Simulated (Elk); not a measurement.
# Momentum density of SrHg (Pm-3m)

```
CELL_PARAMETERS angstrom
3.95500 0.00000 0.00000
0.00000 3.95500 0.00000
0.00000 0.00000 3.95500
ATOMIC_POSITIONS crystal
Sr 0.50000 0.50000 0.50000
Hg 0.00000 0.00000 0.00000
```

Conventional cell: a = 3.955 Å, b = 3.955 Å, c = 3.955 Å, α = 90.00°, β = 90.00°, γ = 90.00°. Sr (atom 1) has 8 Hg at 3.43 Å as nearest neighbours. Hg (atom 2) has 8 Sr at 3.43 Å as nearest neighbours.

Unless marked otherwise, the numbers come from LDA, all-electron APW+lo in Elk 11.2.3 with local patches, scalar-relativistic. k mesh 8×8×8, Fermi-Dirac smearing of 0.027 eV, RKmax 7.5. Cell and positions are as listed in the database, not relaxed.

The momentum density of the 28 electrons in bands (cores left out) is summed up to 8 bohr⁻¹ and integrated over planes: J(p) = ∬ ρ(p) d²p⊥, in electrons a cell per bohr⁻¹, impulse approximation, no correlation correction.

Question: What are the directional profiles (Cartesian directions)?

Answer: 

| p (bohr⁻¹) | J[100] | J[110] | J[111] |
| --- | --- | --- | --- |
| 0.00 | 11.152 | 11.373 | 11.354 |
| 0.25 | 10.673 | 10.558 | 10.722 |
| 0.50 | 9.260 | 8.986 | 8.667 |
| 0.75 | 6.714 | 6.919 | 6.985 |
| 1.00 | 5.455 | 5.468 | 5.457 |
| 1.25 | 4.263 | 4.250 | 4.328 |
| 1.50 | 3.179 | 3.191 | 3.139 |
| 1.75 | 2.347 | 2.355 | 2.329 |
| 2.00 | 1.718 | 1.704 | 1.718 |
| 2.25 | 1.210 | 1.207 | 1.225 |
| 2.50 | 0.833 | 0.842 | 0.835 |
| 2.75 | 0.595 | 0.594 | 0.594 |
| 3.00 | 0.431 | 0.423 | 0.422 |
| 3.25 | 0.307 | 0.311 | 0.310 |
| 3.50 | 0.237 | 0.237 | 0.237 |
| 3.75 | 0.191 | 0.190 | 0.191 |
| 4.00 | 0.159 | 0.160 | 0.160 |

Question: How many electrons have |p| along the first direction under 4 bohr⁻¹?

Answer: Twice the area under J[100] is 26.53 (the cutoff trims the planes, and the coarse grid in p adds an error of a per cent or so) of 28; the rest lies at higher momentum, in the tails that orthogonality to the cores and any tightly bound shells give, or beyond the cutoff.

Caveats: no spin-orbit coupling on heavy atoms; this read-out of Elk was held against a second program or published values on a few crystals only; momentum cutoff trims the tails of tight shells; anisotropy of a metal carries mesh noise.

Cost: the Elk run behind this (2 atoms in its input, one SCF iteration) needed 1.9 min on one thread of Arm Neoverse V1. Command: `OMP_NUM_THREADS=1 elk`. The host was shared, so the time is rough.
